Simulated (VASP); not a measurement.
Crystal: Na3Bi.

```
Bi Na
1.0
     5.44800    0.00000    0.00000
    -2.72400    4.71811    0.00000
     0.00000    0.00000    9.65500
Bi Na
2 6
Direct
  0.66667 0.33333 0.75000
  0.33333 0.66667 0.25000
  0.66667 0.33333 0.41700
  0.33333 0.66667 0.91700
  0.66667 0.33333 0.08300
  0.33333 0.66667 0.58300
  0.00000 0.00000 0.75000
  0.00000 0.00000 0.25000
```

* Program: VASP 6.6.1
* Task: relaxation of cell and atoms
* Functional: PBEsol
* Dispersion: D3(BJ)
* Potentials or basis: VASP PAW PBE potentials, release 64 (Bi_d, Na_pv)
* Cutoff: 600 eV
* k mesh: 5 × 5 × 3
* Occupations: fermi-dirac, width 0.05 eV
* Spin: no spin polarisation

At the start: pressure -1.6 GPa; volume 31.02 Å³/atom.

Q: Where does the relaxation end?

A: Over 4 steps the energy falls by 14.4 meV/atom and the volume is 28.37 Å³/atom (-8.5 %); space group P6_3/mmc (No. 194, to 0.05 Å).

The path:
| step | energy change (eV) | largest force (eV/Å) | pressure (GPa) | volume (Å³) |
| --- | --- | --- | --- | --- |
| 1 | 0.0000 | 0.0185 | -1.62 | 248.17 |
| 2 | -0.0870 | 0.0026 | -0.87 | 237.11 |
| 3 | -0.1154 | 0.0113 | -0.08 | 227.78 |
| 4 | -0.1156 | 0.0126 | 0.00 | 226.96 |

Final structure:
```cif
data_structure
_symmetry_space_group_name_H-M 'P 1'
_symmetry_Int_Tables_number 1
_cell_length_a 5.2828
_cell_length_b 5.2828
_cell_length_c 9.3906
_cell_angle_alpha 90.000
_cell_angle_beta 90.000
_cell_angle_gamma 120.000
_cell_volume 226.96
loop_
_atom_site_label
_atom_site_type_symbol
_atom_site_fract_x
_atom_site_fract_y
_atom_site_fract_z
_atom_site_occupancy
Bi1 Bi 0.66667 0.33333 0.75000 1
Bi2 Bi 0.33333 0.66667 0.25000 1
Na1 Na 0.66667 0.33333 0.41718 1
Na2 Na 0.33333 0.66667 0.91718 1
Na3 Na 0.66667 0.33333 0.08282 1
Na4 Na 0.33333 0.66667 0.58282 1
Na5 Na 0.00000 0.00000 0.75000 1
Na6 Na 0.00000 0.00000 0.25000 1
```

Caveat: the PAW data sets were made with another functional, which shifts forces and pressure a little; pairwise dispersion overbinds metals, which lowers pressure and volume.

The PBEsol+D3(BJ) cell relaxation behind this (8 atoms in its input) took 14 min of wall time on one MPI rank of AMD EPYC 7571. The command was `mpirun -np 1 vasp_std > vasp.out`. The host was shared with other jobs.
